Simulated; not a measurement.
Structure from Materials Project entry mp-10759 (possibly hypothetical), not relaxed further.

GeSe: DFT, r2SCAN, all-electron LAPW, scalar-relativistic. What sets it apart from a plain run of this crystal: all sphere radii typed as 1.18 Å.

```yaml
crystal:
  lattice:
    - [0.0, 2.8084536552, 2.8084536552]
    - [2.8084536552, 0.0, 2.8084536552]
    - [2.8084536552, 2.8084536552, 0.0]
  atoms:
    - { symbol: Ge, position: [0.0, 0.0, 0.0] }
    - { symbol: Se, position: [0.5, 0.5, 0.5] }
kpoints:
  mp_grid: { grid: [13, 13, 13] }
scf:
  occupations: { method: fermi_dirac, width: 0.05 }
hamiltonian:
  xc: r2scan
  pseudopotentials:
    kind: all_electron
    lapw: { basis_error: 0.001, muffin_tin_radii: { Ge: 1.18, Se: 1.18 } }
output:
  forces: true
  stress: true
  eigenvalues: true
```

Output:

```
LAPW: plane waves up to 9.548 Å⁻¹, error target 1.0e-3 eV per atom; small_component_spin mean_spin; Ge in spheres of 1.180 Å, 22 of its electrons in bands, Dirac shells []; Se in spheres of 1.180 Å, 24 of its electrons in bands, Dirac shells []
Engine: dft
Pseudopotentials: kind: all_electron
Pseudopotential: Ge, LAPW, valence charge 22, Koelling and Harmon's equation, gaussian nucleus
Pseudopotential: Se, LAPW, valence charge 24, Koelling and Harmon's equation, gaussian nucleus
Functional definition: r2SCAN
  parameter k0 = 0.174
  parameter k1 = 0.065
  parameter a1 = 4.9479
  exchange = r2scan_x(k0 = k0, k1 = k1, a1 = a1)
  correlation = r2scan_c
Crystal: 2 atoms, lattice volume = 44.303 Å³
Basis set: ecut = 347.3465086366673 eV, 645 PW (Γ), exchange–correlation at level 3
Bands: 28, of which v1, the nominal top of the filled ones, is band 23 counted from 1 (22 counted from 0)
Symmetry: 48 space group operations
Space group: Fm-3m (ITA 225), of the structure as read, at distance tolerance 3.5e-5 Å
k-points: 84 of 2197
Non-local potential: Ge, projectors of the file, none
Non-local potential: Se, projectors of the file, none
Initial density: superposition of atomic densities (chi_scale 0.1, normalization cell, long waves kept (reshape's long-wave potential 0.00 eV rms))
Initial wavefunctions: plane waves of lowest kinetic energy (no species holds an atomic orbital)
Functional: x = r2scan, c = r2scan; τ floored in thin density (d = 2e-4 eV/Å³)
iter 1 solved again at ethr=9.14e-4 eV; its pass at ethr=1.00e-1 eV (dr2=4.21e-1 eV) is discarded
SCF iter   1: F=—  HF=-123263.622651 eV  |F-HF|=—  |Δ(HF+E_count)|=         —  Δρ=2.18e-2  dr2=4.21e-1  dr2_τ=1.37e-1  ethr=9.14e-4  ⟨swp⟩=2.0  Hψ=14262  notcnv=0
preconditioner: auto → none  [insulator: Δε(μ)=0.480 eV  Ē_g=11.959 eV  σ=0.050 eV  W_gap=0.98  n_scr=14 (ndim 8)  ℏωp=17.6 eV  f_vac=0.030  D(μ)=0.00/eV (n_scr^D=0)  ε∞_Penn≈3.2]
iter 2 solved again at ethr=3.56e-5 eV; its pass at ethr=9.14e-4 eV (dr2=1.64e-2 eV) is discarded
SCF iter   2: F=—  HF=-123263.571535 eV  |F-HF|=—  |Δ(HF+E_count)|=   5.11e-2  Δρ=7.15e-3  dr2=1.64e-2  dr2_τ=7.16e-2  ethr=3.56e-5  ⟨swp⟩=2.0  Hψ=11945  notcnv=0
SCF iter   3: F=—  HF=-123263.575365 eV  |F-HF|=—  |Δ(HF+E_count)|=   3.83e-3  Δρ=4.09e-3  dr2=6.68e-3  dr2_τ=2.69e-3  ethr=3.56e-5  ⟨swp⟩=2.9  Hψ=7183  notcnv=0
SCF iter   4: F=—  HF=-123263.581491 eV  |F-HF|=—  |Δ(HF+E_count)|=   6.13e-3  Δρ=1.23e-3  dr2=5.32e-4  dr2_τ=7.42e-3  ethr=1.45e-5  ⟨swp⟩=3.0  Hψ=7207  notcnv=0
SCF iter   5: F=—  HF=-123263.581731 eV  |F-HF|=—  |Δ(HF+E_count)|=   2.40e-4  Δρ=1.83e-4  dr2=9.10e-6  dr2_τ=1.77e-4  ethr=1.16e-6  ⟨swp⟩=3.0  Hψ=6896  notcnv=0
SCF iter   6: F=—  HF=-123263.581747 eV  |F-HF|=—  |Δ(HF+E_count)|=   1.56e-5  Δρ=5.16e-5  dr2=5.35e-7  dr2_τ=4.96e-6  ethr=1.98e-8  ⟨swp⟩=3.0  Hψ=6924  notcnv=0
SCF iter   7: F=-123263.581751 eV  HF=-123263.581751 eV  |F-HF|=7.87e-8  |Δ(HF+E_count)|=   3.53e-6  Δρ=9.94e-6  dr2=2.93e-8  dr2_τ=2.97e-8  ethr=1.16e-9  ⟨swp⟩=3.0  Hψ=7099  notcnv=0
SCF 1 converged in 7 iterations: F = -123263.581751 eV  dr2 = 2.93e-8
SCF converged after 7 iterations
Free energy (F): -123263.581751 eV
Harris-Foulkes:  -123263.581751 eV  (|F-HF|=7.87e-8)
Internal energy: -123263.581675 eV  (E = F + TS)
E sigma→0 (E₀):  -123263.581713 eV
Entropy (-TS):   -0.000075 eV (-0.038 meV/atom)
Fermi energy:    10.842931 eV
--- Per-component energies (eV) ---
  E_band       = -2692.788267
  E_kinetic    = 126022.825239
  E_xc         = -4588.128910
  E_electrostatic = -244698.278005  (all electrons and nuclei)
  E_smearing   = -0.000075  (= −TS)
  E_closure    = 0.000000  (closes the sum)
  Σ components = -123263.581751   (vs F -123263.581751, Δ=0.00e0)
  Basis errors (estimates in eV, not in F): energy 4.9e-4 per atom: plane waves 4.7e-4 (2.5e-4 summed), levels above the bands 7.6e-57, relativity 5.9e-8, radial functions 2.0e-5, core shells 6.0e-12; eigenvalues (radial functions only) 1.4e-5; not estimated: angular momenta, meshes, grids; target (lapw.basis_error) 1.0e-3; muffin-tin radii Ge 1.180 Å, Se 1.180 Å
--- Forces (eV/Å), atoms counted from 1 ---
  atom   1  Ge    -0.00000000     0.00000000    -0.00000000
  atom   2  Se     0.00000000    -0.00000000     0.00000000
  max |Σ_I F_I| component: 2.51e-30 eV/Å
--- Stress (GPa, compression-positive) ---
        0.083436       0.000000       0.000000
        0.000000       0.083436       0.000000
        0.000000       0.000000       0.083436
  P = ⅓ Tr σ = 0.0834 GPa (0.834 kbar)
--- Band table (eV; the first three rows and the last of 84) ---
  k-point 0: bands = ["-203.4908", "-158.7973", "-141.0207", "-141.0207", "-141.0207", "-104.1409", "-104.1409", "-104.1409", "-38.4634", "-38.4634", "-38.4600", "-38.4600", "-38.4600", "-15.3244", "-15.3244", "-15.3203", "-15.3203", "-15.3203", "-5.0065", "5.0980", "8.0362", "8.0362", "8.0362", "14.8908", "14.8908", "14.8908", "17.0232", "17.0232"]
  k-point 1: bands = ["-203.4908", "-158.7973", "-141.0207", "-141.0207", "-141.0207", "-104.1409", "-104.1409", "-104.1409", "-38.4634", "-38.4634", "-38.4600", "-38.4600", "-38.4600", "-15.3245", "-15.3245", "-15.3202", "-15.3200", "-15.3200", "-4.9446", "4.7246", "8.0412", "8.0412", "8.3104", "14.5184", "14.5184", "14.5750", "17.0182", "17.1906"]
  k-point 2: bands = ["-203.4908", "-158.7973", "-141.0207", "-141.0207", "-141.0207", "-104.1409", "-104.1409", "-104.1409", "-38.4634", "-38.4634", "-38.4600", "-38.4600", "-38.4600", "-15.3250", "-15.3250", "-15.3200", "-15.3194", "-15.3194", "-4.7631", "3.8896", "8.0600", "8.0600", "8.8567", "13.7287", "13.7287", "13.8669", "17.1069", "17.6649"]
  k-point 83: bands = ["-203.4908", "-158.7973", "-141.0207", "-141.0207", "-141.0207", "-104.1409", "-104.1409", "-104.1409", "-38.4635", "-38.4633", "-38.4599", "-38.4598", "-38.4595", "-15.3327", "-15.3243", "-15.3186", "-15.3174", "-15.3131", "-3.0248", "1.8501", "4.8435", "4.9683", "9.4680", "11.8921", "16.2574", "16.5769", "17.9231", "18.6555"]
```

Timing: the run behind this (2 atoms in its input) took 31 s on one thread (processor not recorded). The program was a development build.
